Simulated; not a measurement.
A first try at a comparison of functionals at one structure of Si, space group Fd-3m, using the program, Python API.

The script, `run_xc.py`:
```python
import logging
import sys

import dft as az

logging.basicConfig(stream=sys.stdout, format='[%(levelname)s] %(message)s')
logger = logging.getLogger('dft_job')
logger.setLevel(logging.INFO)


def main() -> None:
    lattice = az.Lattice.of(
        [0.0, 2.71356, 2.71356],
        [2.71356, 0.0, 2.71356],
        [2.71356, 2.71356, 0.0],
    )
    sites = [
        ('Si', [0.75, 0.75, 0.75]),
        ('Si', [0.5, 0.5, 0.5]),
    ]
    si = az.Crystal(lattice=lattice)
    for symbol, position in sites:
        si = si.atom(symbol, position)

    calc = (
        si.calculation()
        .occupations('fixed')
        .pseudopotentials('paw')
        .basis(650)
        .kpoints(6)
        .scf(tolerance=1e-09)
        .stress()
    )

    rows = []
    for value in ['r2scan', 'rpbe', 'revpbe', 'pbesol', 'blyp']:
        rep = calc.functional(value).run(threads=1, backend='cpu').report
        rows.append((value, rep['free_energy_ev'] / len(rep['lattice']['sites']), rep.n_iterations, sum(rep['stress_gpa'][i][i] for i in range(3)) / 3, rep['n_kpoints']))

    logger.info('  functional   F/atom (eV)    iterations       P (GPa)      k-points')
    for row in rows:
        logger.info(f'{str(row[0]):>12s}  {row[1]:12.5f}  {row[2]:12d}  {row[3]:12.3f}  {row[4]:12d}')


if __name__ == '__main__':
    main()
```

`python run_xc.py` gives:
```text
DeckWarning: output.stress: scf.convergence.dr2_threshold = 1e-9 eV is looser than the 2e-10 eV advised for a printed stress (1e-10 eV for each atom of the cell: 2). What an SCF threshold leaves in a stress goes as its square root, and in the free energy as the threshold itself, and one threshold admits the most on a small cell: of the crystals measured, under no hybrid functional and no lock of the moments, on runs that ended without the residual-converged pass, on stresses that held no estimate of that error, the worst erred by over 100 MPa in a component at 1e-7 eV an atom and by under 5 at 1e-10. Set scf.convergence.dr2_threshold to 2e-10 eV or tighter. The threshold is an SCF's pass mark: one that does not reach it within its budget of iterations ends unconverged, or closes short of it on a stop that the run arms, and scf.convergence.dr2_threshold's page says what that costs each kind of run
Traceback (most recent call last):
  File "run_xc.py", line 46, in <module>
    main()
    ~~~~^^
  File "run_xc.py", line 38, in main
    rows.append((value, rep['free_energy_ev'] / len(rep['lattice']['sites']), rep.n_iterations, sum(rep['stress_gpa'][i][i] for i in range(3)) / 3, rep['n_kpoints']))
                                                                              ^^^^^^^^^^^^^^^^
AttributeError: 'dict' object has no attribute 'n_iterations'
```
(Warnings from the package without file and line.)

Why does it end like this?

The fault: the report is a dict and is read by key. The change:

```diff
--- before
+++ after
@@ -37,3 +37,3 @@
         rep = calc.functional(value).run(threads=1, backend='cpu').report
-        rows.append((value, rep['free_energy_ev'] / len(rep['lattice']['sites']), rep.n_iterations, sum(rep['stress_gpa'][i][i] for i in range(3)) / 3, rep['n_kpoints']))
+        rows.append((value, rep['free_energy_ev'] / len(rep['lattice']['sites']), rep['n_iterations'], sum(rep['stress_gpa'][i][i] for i in range(3)) / 3, rep['n_kpoints']))
```

With that change:

```console
$ python run_xc.py
DeckWarning: output.stress: scf.convergence.dr2_threshold = 1e-9 eV is looser than the 2e-10 eV advised for a printed stress (1e-10 eV for each atom of the cell: 2). What an SCF threshold leaves in a [...]
[INFO]   functional   F/atom (eV)    iterations       P (GPa)      k-points
[INFO]       r2scan    -639.05591             6         1.004            16
[INFO]         rpbe    -638.88325             6         3.912            16
[INFO]       revpbe    -638.01517             6         3.494            16
[INFO]       pbesol    -621.47994             6         0.415            16
[INFO]         blyp    -639.44016             6         5.195            16
```
(Warnings from the package without file and line, shortened.)

Notes:
- Of the deposited cell: the entry's cell lengths or inner coordinates differ somewhat from later room-temperature determinations.
- Pressure is positive in compression.
- Total energies of different functionals can't be compared; pressures, moments and gaps at this one structure can.
- Run time: 6 s on 1 thread of Arm Neoverse V1, with other jobs on the host, peak memory 0.47 GiB.
